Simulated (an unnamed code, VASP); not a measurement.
# Two plane-wave programs on BaTiO3

```
CELL_PARAMETERS angstrom
3.96994 0.00000 0.00000
0.00000 3.96994 0.00000
0.00000 0.00000 3.96994
ATOMIC_POSITIONS crystal
Ba 0.00000 0.00000 0.00000
Ti 0.50000 0.50000 0.50000
O 0.50000 0.50000 0.00000
O 0.00000 0.50000 0.50000
O 0.50000 0.00000 0.50000
```

Alike in both runs: functional PBEsol; k mesh 8 × 8 × 8; occupations gaussian, width 0.02 eV; no spin polarisation.

The unnamed code relaxed the structure, and its values are those at the end. VASP's run is a single point on that final structure, the one shown.

|  | VASP | unnamed code |
| --- | --- | --- |
| version | VASP 6.6.1 | unnamed code |
| potentials or method | VASP PAW PBE potentials, release 64 (Ba_sv, Ti_sv, O) | scalar-relativistic, plane waves, PAW |
| plane-wave cutoff (eV) | 520 | 420 |
| valence electrons in the cell | 40 | 40 |

```tsv
	VASP	unnamed code	unnamed code less VASP
gap on the k mesh at the Fermi level (eV)	1.74	1.82	+0.071
least direct gap on the mesh (eV)	1.87	1.89	+0.029
pressure (GPa)	2.0	0.0	-2.01
```

The functional is the same, so the differences come from potentials, cutoffs and numerics.

Caveats: the PAW data sets were made with another functional, which shifts forces and pressure a little (VASP); spin-orbit coupling is left out, which moves the levels of the heavy elements. PBEsol gaps usually lie below the measured ones, often by a third to a half. A k mesh can miss the band edges.

Cost of the runs:

|  | unnamed code | VASP |
| --- | --- | --- |
| wall time | 4.9 s | not given |
| run on | 2 threads | 1 core |
| processor | Intel Xeon Platinum 8488C (Sapphire Rapids) | Intel Xeon Platinum 8488C (Sapphire Rapids) |
| launch command | `dft run input.yaml --threads 2 --pin off --max-ram 5120MiB --backend cpu --events-out ev --progress --plain --runs-dir out` | `mpirun -np 1 vasp_std > vasp.out` |

Each time is that of a single run on a host shared with other jobs, which can slow it. The unnamed code's time covers its whole relaxation, of 3 steps. The unnamed code was a development build.
